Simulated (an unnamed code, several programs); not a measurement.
LiCNO (R3m) from a database of computed structures, relaxed with r2SCAN in the unnamed code (plane waves, PAW): the symmetry is R3m (No. 160, trigonal); a = 3.235 Å, c = 14.248 Å in the conventional setting, 10.76 Å³ an atom. Around Li lie 3 N at 2.15 Å and 3 O at 2.27 Å; around C lie 1 N at 1.18 Å and 1 O at 1.21 Å; around N lie 1 C at 1.18 Å and 3 Li at 2.15 Å; around O lie 1 C at 1.21 Å and 3 Li at 2.27 Å. The cell was then scaled with its shape and fractional coordinates held, which makes it stiffer than a relaxed compression. (Simulation; spin polarisation is off.)

```csv
V (Å³/atom),E (meV/atom)
10.118,18.52
10.440,4.42
10.763,0.00
11.409,15.21
```

Question: Pass a cubic E = c₀ + c₁u + c₂u² + c₃u³, with u = V − 10.682 Å³, through these points.

Answer: c₀ = 0.26, c₁ = -6.625, c₂ = 42.039, c₃ = -6.3933 (meV and Å³).

Question: Where is the minimum, and what bulk modulus follows?

Answer: dE/du = 0 at u = +0.080, so V₀ = 10.76 Å³. B = V₀ d²E/dV² = 10.76 × (2c₂ + 6c₃u) = 10.76 × 80.998 = 872 meV/Å³, and 1 meV/Å³ is 0.16022 GPa: 140 GPa. A third-order Birch-Murnaghan fit to all five points gives 10.76 Å³ and 138 GPa.

Question: Predict the energy and the pressure at the withheld volume, 11.086 Å³.

Answer: With u = +0.404: E ≈ 4.02 meV and P = −dE/dV ≈ -3.88 GPa. The run gives 3.97 meV and, from its stress, -3.86 GPa.

Run times: 5 of the runs behind this (r2SCAN single point; inputs of 4 atoms) needed 5.3 to 6.2 s of wall time each (median 6 s), on 2 threads of Arm Neoverse V1. Launch command: `dft run input.yaml --threads 2 --pin off --max-ram 2764MiB --backend cpu --events-out ev --progress --plain --runs-dir out`. The hosts were shared, so the times are rough. The unnamed code was a development build.
